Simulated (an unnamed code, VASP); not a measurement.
One calculation of Fe, two programs

```
Fe
1.0
     2.39916    0.00000    0.00000
     1.19319    2.34284    0.00000
     0.00721   -0.00016    4.24441
Fe
2
Direct
  0.13700 0.22948 0.25000
  0.86300 0.77052 0.75000
```

Change from the starting cell: volume scaled by 0.98.

Alike in both runs: task single point; functional PBE; k mesh 12 × 11 × 6; occupations fermi-dirac, width 0.05 eV; collinear spin, ferromagnetic start.

|  | VASP | unnamed code |
| --- | --- | --- |
| version | VASP 6.6.1 | unnamed code |
| potentials or method | VASP PAW PBE potentials, release 64 (Fe) | unnamed-code PAW |
| plane-wave cutoff (eV) | 520 | 420 |
| valence electrons in the cell | 16 | 32 |

```tsv
	VASP	unnamed code	unnamed code less VASP
gap on the k mesh at the Fermi level (eV)	none	none	-
pressure (GPa)	-0.5	-0.5	-0.02
largest component of the traceless stress (GPa)	0.67	0.81	+0.141
rms of the force components (eV/Å)	0.039	0.040	+0.0005
net moment per atom (μB)	2.47	2.46	-0.015
size of the moment on the site where the two differ most (μB)	2.47	2.48	+0.009
```

Site moments also hang on the region over which each program counts them. Atom by atom the forces differ by 0.001 eV/Å (rms over components). A gap of «none» marks a metal or a gap that the smearing closes. The two sets of potentials don't hold the same shells in valence.

Time and hardware:

- unnamed code: 67 s of wall time on 1 thread of an Arm Neoverse N1, started by `dft run input.yaml --threads 1 --pin off --max-ram 2560MiB --backend cpu --events-out ev --progress --plain --runs-dir out`.

Each run was timed once on a shared host, so it is rough. A run may also have computed things that aren't shown. The unnamed code was a development build.
